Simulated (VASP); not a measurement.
# H4CN2O (P-42_1m) in VASP: a series of runs

One crystal, H4CN2O, is run at these levels: PBE, r2SCAN; tasks: electric field gradients.

Everything below comes from runs of VASP 6.6.1. Logs are shortened: lines on timing, memory, paths and dates and some standing lists are left out, and cuts for length are marked.

## 1. The crystal as given

It takes space group P-42_1m (No. 113, tetragonal). Conventional cell: a = 5.578 Å, b = 5.578 Å, c = 4.686 Å, α = 90.00°, β = 90.00°, γ = 90.00°. H (site symmetry m) has 1 N at 1.00 Å as nearest neighbours. H (site symmetry m) has 1 N at 1.00 Å as nearest neighbours. C (site symmetry 2mm) has 1 O at 1.26 Å and 2 N at 1.34 Å as nearest neighbours. Around N (site symmetry m) lie 2 H at 1.00 Å. Around O (site symmetry 2mm) lie 1 C at 1.26 Å.

## 2. Electric field gradients, PBE

Contents of INCAR:

```
SYSTEM = H4CN2O
PREC = Accurate
ENCUT = 520
EDIFF = 1E-8
ISMEAR = -1
SIGMA = 0.02
LREAL = Auto
LASPH = .True.
NELM = 100
ALGO = Normal
ISIF = 2
LWAVE = .False.
LCHARG = .False.
GGA = PE
LEFG = .True.
NBANDS = 38
```

Contents of KPOINTS:

```
Automatic mesh
0
Gamma
  4 4 5
  0 0 0
```

Contents of POSCAR:

```
H4CN2O
1.0
    5.5780000000      0.0000000000      0.0000000000
    0.0000000000      5.5780000000      0.0000000000
    0.0000000000      0.0000000000      4.6860000000
H C N O
8 2 4 2
Direct
    0.2557000000      0.7557000000      0.2841000000
    0.7557000000      0.7443000000      0.7159000000
    0.7443000000      0.2443000000      0.2841000000
    0.2443000000      0.2557000000      0.7159000000
    0.1431000000      0.6431000000      0.9652000000
    0.6431000000      0.8569000000      0.0348000000
    0.8569000000      0.3569000000      0.9652000000
    0.3569000000      0.1431000000      0.0348000000
    0.0000000000      0.5000000000      0.3279700000
    0.5000000000      0.0000000000      0.6720300000
    0.1449900000      0.6449900000      0.1784000000
    0.6449900000      0.8550100000      0.8216000000
    0.8550100000      0.3550100000      0.1784000000
    0.3550100000      0.1449900000      0.8216000000
    0.0000000000      0.5000000000      0.5963400000
    0.5000000000      0.0000000000      0.4036600000
```

Potentials or basis: VASP PAW PBE potentials, release 64 (H, C, N, O).

Run with:

```sh
cat potpaw_PBE.64/H/POTCAR potpaw_PBE.64/C/POTCAR potpaw_PBE.64/N/POTCAR potpaw_PBE.64/O/POTCAR > POTCAR
mpirun -np 1 vasp_std > vasp.out
```

OUTCAR:

```text
SYSTEM = H4CN2O
   PREC = Accurate
   ENCUT = 520
   EDIFF = 1E-8
   ISMEAR = -1
   LREAL = Auto
   LASPH = .True.
   NELM = 100
   ISIF = 2
   GGA = PE

 ion  position               nearest neighbor table
   1  0.256  0.756  0.284-  11 1.00
   2  0.756  0.744  0.716-  12 1.00
   3  0.744  0.244  0.284-  13 1.00
   4  0.244  0.256  0.716-  14 1.00
   5  0.143  0.643  0.965-  11 1.00
   6  0.643  0.857  0.035-  12 1.00
   7  0.857  0.357  0.965-  13 1.00
   8  0.357  0.143  0.035-  14 1.00
   9  0.000  0.500  0.328-  15 1.26  13 1.34  11 1.34
  10  0.500  0.000  0.672-  16 1.26  14 1.34  12 1.34
  11  0.145  0.645  0.178-   5 1.00   1 1.00   9 1.34
  12  0.645  0.855  0.822-   6 1.00   2 1.00  10 1.34
  13  0.855  0.355  0.178-   7 1.00   3 1.00   9 1.34
  14  0.355  0.145  0.822-   8 1.00   4 1.00  10 1.34
  15  0.000  0.500  0.596-   9 1.26
  16  0.500  0.000  0.404-  10 1.26

  LATTYP: Found a simple tetragonal cell.
 ALAT       =     5.5780000000
 C/A-ratio  =     0.8400860523

  Lattice vectors:

 A1 = (   5.5780000000,   0.0000000000,   0.0000000000)
 A2 = (   0.0000000000,   5.5780000000,   0.0000000000)
 A3 = (   0.0000000000,   0.0000000000,   4.6860000000)

Analysis of symmetry for initial positions (statically):
=====================================================================
 Subroutine PRICEL returns:
 Original cell was already a primitive cell.

 Routine SETGRP: Setting up the symmetry group for a
 simple tetragonal supercell.

 Subroutine GETGRP returns: Found  8 space group operations
 (whereof  4 operations were pure point group operations)
 out of a pool of 16 trial point group operations.

The static configuration has the point symmetry S_4 .
 The point group associated with its full space group is D_2d.

Analysis of symmetry for dynamics (positions and initial velocities):
=====================================================================
 Subroutine PRICEL returns:
 Original cell was already a primitive cell.

 Routine SETGRP: Setting up the symmetry group for a
 simple tetragonal supercell.

 Subroutine GETGRP returns: Found  8 space group operations
 (whereof  4 operations were pure point group operations)
 out of a pool of 16 trial point group operations.

The dynamic configuration has the point symmetry S_4 .
 The point group associated with its full space group is D_2d.

 Subroutine INISYM returns: Found  8 space group operations
 (whereof  4 operations are pure point group operations),
 and found     1 'primitive' translations

----------------------------------------------------------------------------------------

                                     Primitive cell

  volume of cell :     145.8006

  direct lattice vectors                    reciprocal lattice vectors
     5.578000000  0.000000000  0.000000000     0.179275726  0.000000000  0.000000000
     0.000000000  5.578000000  0.000000000     0.000000000  0.179275726  0.000000000
     0.000000000  0.000000000  4.686000000     0.000000000  0.000000000  0.213401622

  length of vectors
     5.578000000  5.578000000  4.686000000     0.179275726  0.179275726  0.213401622

  position of ions in fractional coordinates (direct lattice)
     0.255700000  0.755700000  0.284100000
     0.755700000  0.744300000  0.715900000
     0.744300000  0.244300000  0.284100000
     0.244300000  0.255700000  0.715900000
     0.143100000  0.643100000  0.965200000
     0.643100000  0.856900000  0.034800000
[... 8 lines left out ...]
     0.000000000  0.500000000  0.596340000
     0.500000000  0.000000000  0.403660000

  ion indices of the primitive-cell ions
   primitive index   ion index
                 1           1
                 2           2
                 3           3
                 4           4
                 5           5
                 6           6
[... 8 lines left out ...]
                15          15
                16          16

----------------------------------------------------------------------------------------

 KPOINTS: Automatic mesh

Automatic generation of k-mesh.
 Grid dimensions read from file:
 generate k-points for:    4    4    5

 Generating k-lattice:

[... 23 lines left out ...]
  0.500000  0.500000  0.000000      1.000000
[... 10 lines left out ...]
  0.500000  0.250000  0.400000      8.000000
  0.500000  0.500000  0.400000      2.000000
   k-points           NKPTS =     18   k-points in BZ     NKDIM =     18   number of bands    NBANDS=     38
   number of dos      NEDOS =    301   number of ions     NIONS =     16
   total plane-waves  NPLWV =  63504
   dimension x,y,z NGX =    42 NGY =   42 NGZ =   36
   dimension x,y,z NGXF=    84 NGYF=   84 NGZF=   72
   ions per type =               8   2   4   2
   NGX,Y,Z   is equivalent  to a cutoff of  12.52, 12.52, 12.77 a.u.
   NGXF,Y,Z  is equivalent  to a cutoff of  25.04, 25.04, 25.54 a.u.
 SYSTEM =  H4CN2O
   PREC   = accura    normal or accurate (medium, high low for compatibility)
   ISTART =      0    job   : 0-new  1-cont  2-samecut
   ICHARG =      2    charge: 1-file 2-atom 10-const
   ISPIN  =      1    spin polarized calculation?
   LNONCOLLINEAR =      F non collinear calculations
   LSORBIT =      F    spin-orbit coupling
   LASPH  =      T    aspherical Exc in radial PAW
   ENCUT  =  520.0 eV  38.22 Ry    6.18 a.u.  10.37 10.37  8.71*2*pi/ulx,y,z
   NELM   =    100;   NELMIN=  2; NELMDL= -5     # of ELM steps
   EDIFF  = 0.1E-07   stopping-criterion for ELM
   LREAL  =      T    real-space projection
   EDIFFG = 0.1E-06   stopping-criterion for IOM
   NSW    =      0    number of steps for IOM
   IBRION =     -1    ionic relax: 0-MD 1-quasi-New 2-CG
   NFREE  =      0    steps in history (QN), initial steepest desc. (CG)
   ISIF   =      2    stress and relaxation
   ISYM   =      2    0-nonsym 1-usesym 2-fastsym
   POTIM  = 0.5000    time-step for ionic-motion
   TEBEG  =    0.0;   TEEND  =   0.0 temperature during run
   PSTRESS=    0.0 pullay stress
   NELECT =      48.0000    total number of electrons
   NUPDOWN=      -1.0000    fix difference up-down
   EMIN   =  10.00;   EMAX   =-10.00  energy-range for DOS
   EFERMI =   0.00;   METHOD = LEGACY
   ISMEAR =    -1;   SIGMA  =   0.02  broadening in eV -4-tet -1-fermi 0-gaus
   EFERMI_NEDOS =   21; number of points for ismear=-14 and -15
   IALGO  =     38    algorithm
   IMIX   =      4    mixing-type and parameters
     AMIX     =   0.40;   BMIX     =  1.00
     AMIX_MAG =   1.60;   BMIX_MAG =  1.00
  volume/ion in A,a.u.               =       9.11        61.49
  Fermi-wavevector in a.u.,A,eV,Ry     =   1.130409  2.136163 17.385847  1.277824
  Thomas-Fermi vector in A             =   2.267105
   LORBIT       =      0    0 simple, 1 ext, 2 COOP (PROOUT), +10 PAW based schemes
   GGA     = PE    functional components
   LHFCALC =     F    Hartree Fock is set to
   AEXX    =    0.0000 exact exchange contribution
   IVDW    =     0    specifies the selected vdW correction
   LEPSILON=     F    determine dielectric tensor
   LRPA    =     F    only Hartree local field effects (RPA)
 non-spin polarized calculation
  energy-cutoff  :      520.00
  volume of cell :      145.80
 maximum number of plane-waves:      3957
 NGX is ok and might be reduce to    42
   NGX = 21   NGY = 21   NGZ = 17

 number of electron      47.9999988 magnetization

 Free energy of the ion-electron system (eV)
  ---------------------------------------------------
  ext. energy  EPLUGINS =         0.00000000
  ---------------------------------------------------
  free energy    TOTEN  =       -97.27900172 eV

  energy without entropy =      -97.27900172  energy(sigma->0) =      -97.27900172

 E-fermi :  -0.7030     XC(G=0):  -7.9072

 val. band max:       -1.1812710094   @ k =   0.0000   0.0000   0.0000
 cond. band min:       4.0093813964   @ k =   0.0000   0.0000   0.0000
 fundamental gap:      5.1906524058
 Fermi energy:        -0.7030233017

 k-point     1 :       0.0000    0.0000    0.0000
  band No.  band energies     occupation
      1     -21.7498      2.00000
      2     -21.5641      2.00000
      3     -18.2115      2.00000
      4     -18.1783      2.00000
      5     -17.1443      2.00000
      6     -17.1443      2.00000
[... 691 lines left out ...]
     35      10.6541      0.00000
     36      10.6541      0.00000
 [bands above 36 left out]

------------------------ aborting loop because EDIFF is reached ----------------------------------------

  FORCE on cell =-STRESS in cart. coord.  units (eV):
  Direction    XX          YY          ZZ          XY          YZ          ZX
  --------------------------------------------------------------------------------------
  -------------------------------------------------------------------------------------
  Total        3.0214090      3.0214090      8.0064718      0.0000000      0.0000000     -0.0000000
  in kB       33.2017369     33.2017369     87.9817221      0.0000000      0.0000000     -0.0000000
  external PRESSURE =      51.4617319 kB  Pullay stress =       0.0000000 kB

 VOLUME and BASIS-vectors are now :
 -----------------------------------------------------------------------------
  energy-cutoff  :      520.00
  volume of cell :      145.80
      direct lattice vectors                 reciprocal lattice vectors
     5.578000000  0.000000000  0.000000000     0.179275726  0.000000000  0.000000000
     0.000000000  5.578000000  0.000000000     0.000000000  0.179275726  0.000000000
     0.000000000  0.000000000  4.686000000     0.000000000  0.000000000  0.213401622

 POSITION                                       TOTAL-FORCE (eV/Angst)
 -----------------------------------------------------------------------------------
      1.42629      4.21529      1.33129         0.437141      0.437141      0.225992
      4.21529      4.15171      3.35471         0.437141     -0.437141     -0.225992
      4.15171      1.36271      1.33129        -0.437141     -0.437141      0.225992
      1.36271      1.42629      3.35471        -0.437141      0.437141     -0.225992
      0.79821      3.58721      4.52293         0.025768      0.025768     -0.843634
      3.58721      4.77979      0.16307         0.025768     -0.025768      0.843634
[... 8 lines left out ...]
      0.00000      2.78900      2.79445        -0.000000      0.000000      1.159694
      2.78900      0.00000      1.89155        -0.000000      0.000000     -1.159694
 -----------------------------------------------------------------------------------
    total drift:                                0.000000      0.000000      0.000000

  FREE ENERGIE OF THE ION-ELECTRON SYSTEM (eV)
  ---------------------------------------------------
  free  energy   TOTEN  =       -97.2790017247 eV

  energy  without entropy=      -97.2790017247  energy(sigma->0) =      -97.27900172

 Electric field gradients (V/A^2)
---------------------------------------------------------------------
 ion       V_xx      V_yy      V_zz      V_xy      V_xz      V_yz
---------------------------------------------------------------------
   1       1.088     1.088    -2.176    22.551    15.819    15.819
   2       1.088     1.088    -2.176   -22.551   -15.819    15.819
   3       1.088     1.088    -2.176    22.551   -15.819   -15.819
   4       1.088     1.088    -2.176   -22.551    15.819   -15.819
   5     -19.006   -19.006    38.012     3.205     0.029     0.029
   6     -19.006   -19.006    38.012    -3.205    -0.029     0.029
[... 8 lines left out ...]
  15     -59.407   -59.407   118.813   -63.352     0.000     0.000
  16     -59.407   -59.407   118.813    63.352     0.000    -0.000
---------------------------------------------------------------------

 Electric field gradients after diagonalization (V/A^2)
 (convention: |V_zz| > |V_xx| > |V_yy|)
----------------------------------------------------------------------
 ion       V_xx      V_yy      V_zz     asymmetry (V_yy - V_xx)/ V_zz
----------------------------------------------------------------------
   1     -21.463   -15.096    36.559       0.174
   2     -21.463   -15.096    36.559       0.174
   3     -21.463   -15.096    36.559       0.174
   4     -21.463   -15.096    36.559       0.174
   5     -22.212   -15.801    38.012       0.169
   6     -22.212   -15.801    38.012       0.169
[... 8 lines left out ...]
  15     118.813     3.945  -122.759       0.936
  16     118.813     3.945  -122.759       0.936
----------------------------------------------------------------------

           NMR quadrupolar parameters

 Cq : quadrupolar parameter    Cq=e*Q*V_zz/h
 eta: asymmetry parameters     (V_yy - V_xx)/ V_zz
 Q  : nuclear electric quadrupole moment in mb (millibarn)
----------------------------------------------------------------------
 ion       Cq(MHz)       eta       Q (mb)
----------------------------------------------------------------------
   1       0.088       0.174       1.000
   2       0.088       0.174       1.000
   3       0.088       0.174       1.000
   4       0.088       0.174       1.000
   5       0.092       0.169       1.000
   6       0.092       0.169       1.000
[... 8 lines left out ...]
  15      -0.297       0.936       1.000
  16      -0.297       0.936       1.000
----------------------------------------------------------------------
```

It took 2.3 min on 1 thread of AMD EPYC 7R13 (Zen 3), shared host; peak memory 0.23 GiB.

Results:

```yaml
Free_energy: -97.2790 eV
Pressure: 5.1 GPa
Largest_force: 1.160 eV/Å
Band_gap_on_the_k_mesh: 5.19 eV, direct
```

Forces in eV/Å, atoms in the order of the input:
```
H    0.437  0.437  0.226
H    0.437 -0.437 -0.226
H   -0.437 -0.437  0.226
H   -0.437  0.437 -0.226
H    0.026  0.026 -0.844
H    0.026 -0.026  0.844
H   -0.026 -0.026 -0.844
H   -0.026  0.026  0.844
C    0.000  0.000 -0.604
C    0.000  0.000  0.604
N   -0.067 -0.067  0.339
N   -0.067  0.067 -0.339
N    0.067  0.067  0.339
N    0.067 -0.067 -0.339
O    0.000  0.000  1.160
O    0.000  0.000 -1.160
```

Stress tensor (GPa, compression positive):
```
3.32 0.00 0.00
0.00 3.32 0.00
0.00 0.00 8.80
```

Levels at points of the mesh, in eV from the valence-band top:
```
           k point  band 22  band 23  band 24  band 25  band 26  band 27
(0.00, 0.00, 0.00)    -0.60    -0.60     0.00     5.19     6.00     6.00
(0.50, 0.00, 0.00)    -0.72    -0.31    -0.31     5.74     5.74     6.81
(0.50, 0.50, 0.00)    -0.65    -0.24    -0.24     5.62     5.62     7.21
```

Electric field gradients, principal values (V/Å²):
```csv
atom,Vxx,Vyy,Vzz
1 H,-15.096,-21.463,36.559
2 H,-15.096,-21.463,36.559
3 H,-15.096,-21.463,36.559
4 H,-15.096,-21.463,36.559
5 H,-15.801,-22.212,38.012
6 H,-15.801,-22.212,38.012
7 H,-15.801,-22.212,38.012
8 H,-15.801,-22.212,38.012
9 C,-15.983,-18.669,34.652
10 C,-15.983,-18.669,34.652
11 N,26.139,48.432,-74.571
12 N,26.139,48.432,-74.571
13 N,26.139,48.432,-74.571
14 N,26.139,48.432,-74.571
15 O,3.945,118.813,-122.759
16 O,3.945,118.813,-122.759
```

Caveat: the standard files for N, O and F lose accuracy on very short bonds; an odd mesh through Γ misses points on the zone boundary, where band edges often lie; forces of over 1 eV/Å show positions far from the minimum, so gaps and moduli don't describe the material at rest.

(Continued in part 2 of 2.)
